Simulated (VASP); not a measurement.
**ZrPbO3: single point with PBEsol**

The system is ZrPbO3.

```
CELL_PARAMETERS angstrom
4.11725 0.00000 0.00000
0.00000 2.93100 2.99626
0.00000 -2.93100 2.99626
ATOMIC_POSITIONS crystal
Zr 0.50000 0.50799 0.50799
Pb 0.00000 0.95077 0.95077
O 0.50000 0.02888 0.56178
O 0.50000 0.56178 0.02888
O 0.00000 0.55758 0.55758
```

The cell comes from a database or a generator and needn't be the stable form of this composition.

* Program: VASP 6.6.1
* Task: single point
* Functional: PBEsol
* Potentials or basis: VASP PAW PBE potentials, release 64 (Zr_sv, Pb_d, O)
* Cutoff: 520 eV
* k mesh: 8 × 8 × 8
* Occupations: gaussian, width 0.02 eV
* Spin: no spin polarisation
* Further INCAR settings: ALGO = Normal; EDIFF = 1e-06

```
Pressure               : 0.1 GPa
Band gap on the k mesh : 2.58 eV, indirect (least direct gap 2.82 eV)
```

Forces in eV/Å, atoms in the order of the input:
```
Zr   0.000  0.000 -0.001
Pb   0.000  0.000  0.002
O    0.000 -0.002 -0.002
O    0.000  0.002 -0.002
O    0.000  0.000  0.003
```

Levels at points of the mesh, in eV from the valence-band top:
| k point | band 18 | band 19 | band 20 | band 21 | band 22 | band 23 | band 24 | band 25 | band 26 |
| --- | --- | --- | --- | --- | --- | --- | --- | --- | --- |
| (0.00, 0.00, 0.00) | -1.34 | -1.33 | -1.31 | -1.22 | -0.71 | 3.41 | 3.93 | 4.12 | 5.37 |
| (0.50, 0.00, 0.00) | -1.85 | -1.76 | -1.35 | -0.75 | 0.00 | 3.09 | 4.27 | 4.88 | 5.00 |
| (0.00, 0.50, 0.00) | -1.75 | -1.72 | -1.23 | -0.83 | -0.24 | 2.58 | 3.74 | 5.15 | 5.27 |
| (0.50, 0.50, 0.00) | -2.54 | -2.18 | -1.26 | -0.94 | -0.52 | 4.44 | 4.70 | 4.87 | 5.49 |
| (0.00, 0.50, 0.50) | -2.69 | -2.27 | -1.19 | -1.04 | -0.32 | 4.44 | 4.65 | 4.79 | 5.37 |
| (0.50, 0.50, 0.50) | -3.81 | -3.43 | -0.58 | -0.45 | -0.24 | 5.83 | 5.90 | 5.97 | 6.45 |

Wall time 64 s on 1 thread of Intel(R) Xeon(R) 6975P-C (Granite Rapids) (shared host), peak memory 0.32 GiB.

Caveat: the PAW data sets were made with another functional, which shifts forces and pressure a little; spin-orbit coupling is left out, which as a rule narrows the gap of such compounds by several tenths of an eV. A k mesh can miss the band edges.
